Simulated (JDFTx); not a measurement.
The system is CaHCl.

```
CELL_PARAMETERS angstrom
3.85100 0.00000 0.00000
0.00000 3.85100 0.00000
0.00000 0.00000 6.86100
ATOMIC_POSITIONS crystal
Ca 0.50000 0.00000 0.85400
Ca 0.00000 0.50000 0.14600
Cl 0.50000 0.00000 0.30500
Cl 0.00000 0.50000 0.69500
H 0.50000 0.50000 0.00000
H 0.00000 0.00000 0.00000
```

| Item | Value |
| --- | --- |
| Program | JDFTx 1.7.0 (patched build) |
| Task | relaxation of cell and atoms |
| Functional | r2SCAN |
| Potentials or basis | SG15-PBE-1.2 with smoothed tails |
| Cutoff | 1088 eV |
| Density cutoff | 8708 eV |
| k mesh | 3 × 3 × 2 |
| Occupations | fermi-dirac, width 0.05 eV |
| Spin | no spin polarisation |

At the start: pressure 3.4 GPa; volume 16.96 Å³/atom.

**Question.** How do energy, volume and symmetry change on relaxing?

**Answer.** Over 15 steps the energy falls by 92.0 meV/atom and the volume is 16.68 Å³/atom (-1.6 %); space group P4/nmm (No. 129, to 0.05 Å).

The path:
| step | energy change (eV) | largest force (eV/Å) | pressure (GPa) | volume (Å³) |
| --- | --- | --- | --- | --- |
| 1 | 0.0000 | 1.2232 | 3.35 | 101.75 |
| 2 | -0.1161 | 0.9892 | 2.36 | 102.67 |
| 3 | -0.2652 | 0.7641 | 1.30 | 103.26 |
| 4 | -0.3876 | 0.5937 | 0.92 | 102.63 |
| 5 | -0.4750 | 0.4250 | 0.84 | 101.61 |
| 6 | -0.5281 | 0.2174 | 0.41 | 101.41 |
| 7 | -0.5448 | 0.0112 | 0.12 | 101.12 |
| 8 | -0.5462 | 0.0127 | -0.05 | 101.32 |
| 9 | -0.5474 | 0.0175 | 0.00 | 101.08 |
| 10 | -0.5507 | 0.0273 | 0.13 | 100.31 |
| 11 | -0.5519 | 0.0221 | 0.12 | 99.92 |
| 12 | -0.5520 | 0.0069 | 0.04 | 100.03 |
| 13 | -0.5520 | 0.0071 | 0.04 | 100.03 |
| 14 | -0.5520 | 0.0052 | 0.04 | 100.04 |
| 15 | -0.5520 | 0.0007 | 0.02 | 100.08 |

Final structure:
```
Ca Cl H
1.0
     3.81555    0.00000    0.00000
     0.00000    3.81555    0.00000
     0.00000    0.00000    6.87444
Ca Cl H
2 2 2
Direct
  0.50000 0.00000 0.80781
  0.00000 0.50000 0.19219
  0.50000 0.00000 0.34775
  0.00000 0.50000 0.65225
  0.50000 0.50000 0.00000
  0.00000 0.00000 0.00000
```

Caveat: the k mesh is coarse (spacing up to 0.54 Å⁻¹), so the values aren't converged; meta-GGA forces are noisy on this grid; the potentials were made for another functional, which shifts forces and pressure.

The r2SCAN cell relaxation behind this (6 atoms in its input) needed 47 min of wall time on 2 threads of Arm Neoverse V1. The command was `jdftx -c 2 -i CaHCl.in -o CaHCl.out`. The host was shared with other jobs, which can slow a run.
